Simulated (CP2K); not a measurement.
Runs of CP2K 2026.2 on TlCl. It takes space group Pm-3m (No. 221, cubic). Conventional cell: a = 3.834 Å, b = 3.834 Å, c = 3.834 Å, α = 90.00°, β = 90.00°, γ = 90.00°. Tl (site symmetry m-3m) is surrounded by 8 Cl at 3.32 Å. Cl (site symmetry m-3m) has 8 Tl at 3.32 Å as nearest neighbours. 

| level | cutoff of the non-local correlation (Ry) | pressure (GPa) |
| --- | --- | --- |
| PW91 | - | (a) |
| r2SCAN | - | -0.2 |
| PBEsol | - | (b) |
| LDA | - | -2.7 |
| vdW-DF-cx | 300 | -0.8 |
| BLYP | - | 3.8 |

Alike in all rows: task band structure; potentials or basis POTENTIAL_UZH Tl GTH-PBE-q13, Cl GTH-PBE-q7; TZVP-MOLOPT-PBE-GTH basis; no spin polarisation; cell as given; k mesh 7 × 7 × 7; smearing fermi-dirac 0.05 eV.

Q: Fill in the values left out.

A: (a) 1.2; (b) -1.1.

Caveats: the potentials were made for another functional, which shifts forces and pressure; the basis of atomic orbitals isn't converged, which shifts pressures, moduli and gaps.

Runs at the PBE level aren't shown here.

Run times: 6 timed runs behind this (inputs of 2 atoms) took 20 to 51 s of wall time each (median 22 s), on one thread of Arm Neoverse V2. Of these: LDA band structure, 20 s; r2SCAN band structure, 51 s. This isn't a like-for-like benchmark. The hosts were shared with other jobs, which can slow a run.
